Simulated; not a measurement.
Input and command of a calculation (plane waves; scalar-relativistic PAW potentials unless the input names others):

```yaml
crystal:
  lattice:
    - [-1.5973, 1.5973, -1.5973]
    - [-1.5973, -1.5973, 1.5973]
    - [-0.95838, 6.3892, 6.3892]
  atoms:
    - { symbol: W, position: [-0.2625, -0.2625, 0.875] }
    - { symbol: W, position: [0.4625, 0.4625, 0.125] }
    - { symbol: W, position: [-0.1125, -0.1125, 0.375] }
    - { symbol: W, position: [0.3125, 0.3125, 0.625] }
basis:
  ecutwfc: 420
kpoints:
  mp_grid: { grid: [18, 18, 5] }
hamiltonian:
  xc: pbe
scf:
  occupations: { method: fermi_dirac, width: 0.3 }
  n_extra_bands: 0
  max_iter: 50
output:
  forces: true
  eigenvalues: true
  stress: true
```

```bash
dft run input.yaml --threads 2 --pin off --max-ram 5120MiB --backend cpu --events-out ev --progress --plain --runs-dir out
```

Problem. Will this input run?

Solution. The program refuses it, because of too few bands (scf.n_extra_bands: not typed → 0). Also changed, but not at fault: scf.occupations: {"method": "gaussian", "width": 0.15} → {"method": "fermi_dirac", "width": 0.3}. With the sound run's settings it is accepted.

Abridged log:
```
Error: inconsistent input (scf.n_extra_bands, scf.occupations.method): n_bands = 28 leaves no empty band above the 28 bands per channel that the deck's 56 electrons occupy, and the occupations search for the Fermi level (a smearing at a finite width, or tetrahedra): a level found among occupied bands alone can fill a metal as an insulator; raise scf.n_extra_bands until at least 29 bands are solved (omitted, it auto-derives to 36) (see scf.n_extra_bands in the input reference)
```